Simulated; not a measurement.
Input deck for the program, then the block of the output on the nuclei.

The start is a COD entry (perhaps calculated rather than measured).

```yaml
crystal:
  lattice:
    - [7.267, 0.0, 0.0]
    - [0.0, 4.273, 0.0]
    - [0.0, 0.0, 8.615]
  atoms:
    - { symbol: Th, position: [0.24745, 0.25, 0.11982] }
    - { symbol: Th, position: [0.25255, 0.75, 0.61982] }
    - { symbol: Th, position: [0.74745, 0.25, 0.38018] }
    - { symbol: Th, position: [0.75255, 0.75, 0.88018] }
    - { symbol: S, position: [0.8597, 0.25, 0.0698] }
    - { symbol: S, position: [0.6403, 0.75, 0.5698] }
    - { symbol: S, position: [0.3597, 0.25, 0.4302] }
    - { symbol: S, position: [0.1403, 0.75, 0.9302] }
    - { symbol: S, position: [0.9703, 0.25, 0.6662] }
    - { symbol: S, position: [0.5297, 0.75, 0.1662] }
    - { symbol: S, position: [0.4703, 0.25, 0.8338] }
    - { symbol: S, position: [0.0297, 0.75, 0.3338] }
kpoints:
  mp_grid: { grid: [4, 7, 4] }
scf:
  occupations: { method: fermi_dirac, width: 0.02 }
hamiltonian:
  xc: pbe
  pseudopotentials: { kind: paw }
output:
  forces: true
  stress: true
  populations: true
  efg: { quadrupole_moments_barn: { S: -0.0694 }, contact_densities: true }
relax:
  f_tol: 0.02
  max_steps: 60
```

```sh
dft run input.yaml --threads 1 --pin off --max-ram 3072MiB --backend cpu --events-out ev --progress --plain --runs-dir out
```

The run relaxes the ions first, and the block belongs to the relaxed positions.

Of the output, the block on the nuclei alone is shown; the set-up, the SCF iterations, energies, forces and stress are cut. One atom of each set with nearly equal values is shown.

```
--- PAW observables at the nuclei: V_zz in 10²¹ V/m², potentials from the cell's mean, atoms counted from 1 ---
  atom   1  Th V_zz =   -18.878980   η = 0.5248   by run symmetry: allowed
            electrostatic potential = -20415.793732 V   contact ρ = 31074655.524401 e/Å³
  atom   5  S  V_zz =    +2.197687   η = 0.3168   by run symmetry: allowed   C_q = -3.6879 MHz
            electrostatic potential = -1640.174346 V   contact ρ = 19765.807725 e/Å³
  atom   9  S  V_zz =    -2.773404   η = 0.0903   by run symmetry: allowed   C_q = +4.6540 MHz
            electrostatic potential = -1639.952194 V   contact ρ = 19766.692282 e/Å³
```

The relaxation (3 steps) took 1.8 min of wall time (1.8 min of CPU time) and 0.87 GiB at its peak, on 1 thread of Intel Xeon Platinum 8259CL CPU @ 2.50GHz (Skylake/Cascade Lake) (x86_64; 4 cores open to the job, memory cap 3.0 GiB, no GPU), a shared host with a load of 0.3 a core.

Spin–orbit coupling is left out, which shifts gradients on Th by tens of per cent.
